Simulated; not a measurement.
## Be₂B

Method: PBEsol, scalar-relativistic; no spin polarisation; PAW, 420 eV, Γ-centred 12×12×12 mesh, 0.05 eV Gaussian smearing; PAW files: the program's generated set soft_2.

```
Be B
1.0
     0.00000    2.27689    2.27689
     2.27689    0.00000    2.27689
     2.27689    2.27689    0.00000
Be B
2 1
Direct
  0.25000 0.25000 0.25000
  0.75000 0.75000 0.75000
  0.00000 0.00000 0.00000
```

The chain of runs began from a cell as deposited in COD, expanded in volume.

The run above is the reference. The same cell was run again with other input settings; several of them aren't fit for production, so the rows show the settings' effect and aren't properties of the material.

```tsv
keys changed	outcome	ΔE (meV/atom)	P (GPa)	gap on the mesh (eV)	cell moment (μB)	largest force component (eV/Å)	SCF iterations	rough core-seconds	new warnings
none (reference)	converged	0.0	-0.1	metal	–	0.000	–	–	–
kpoints.mp_grid.grid: [12, 12, 12] → [6, 6, 6]	converged	-0.5	-0.1	metal	–	0.000	6	0.9	–
basis.ecutwfc: 420 → "350 eV"; basis.xc_grid: 4	converged	4.7	0.0	metal	–	0.000	6	1.8	cutoff below recommended
basis.ecutwfc: 420 → "51.4 Ry"; basis.xc_grid: 3	converged	-0.5	-0.1	metal	–	0.000	6	3	–
scf.occupations.width: 0.05 → null; scf.occupations.method: "gaussian" → "tetrahedron_uncorrected"	converged	22.2	0.2	metal	–	0.000	6	2	band table not solved further
accuracy: "medium"	converged	0.0	-0.1	metal	–	0.000	6	1.8	–
basis.ecutrho_ratio: 4 → 8	converged	0.0	-0.1	metal	–	0.000	6	2	–
```

These changes also left energy (to 0.1 meV/atom), pressure, gap, moment and forces as in the reference: accuracy: "medium" | scf.convergence.dr2_threshold: 0.0001.

ΔE is the energy with the smearing extrapolated to zero. It is left out where the change alters the Hamiltonian or the spin treatment. The varied runs start from atomic densities (corrected by the program's trained start where that serves), with the default search for lower states unless a row changes it.

What happens with these changes: kpoints.mp_grid.grid: [12, 12, 12] → [10, 10, 10]?

outcome converged, ΔE (meV/atom) 1.2, P (GPa) -0.1, gap on the mesh (eV) metal, largest force component (eV/Å) 0.000, SCF iterations 6, rough core-seconds 1.8.

Of the reference: The cell is a metal with an odd number of electrons, and spin polarisation wasn't tried. The relaxed cell is 7 % smaller in volume than the cell of this structure in the Crystallography Open Database (8.49 Å³/atom, 1963).

Hardware for the timed runs behind this: 4 threads of Arm Neoverse N1. The hosts were shared, and the program was a development build.
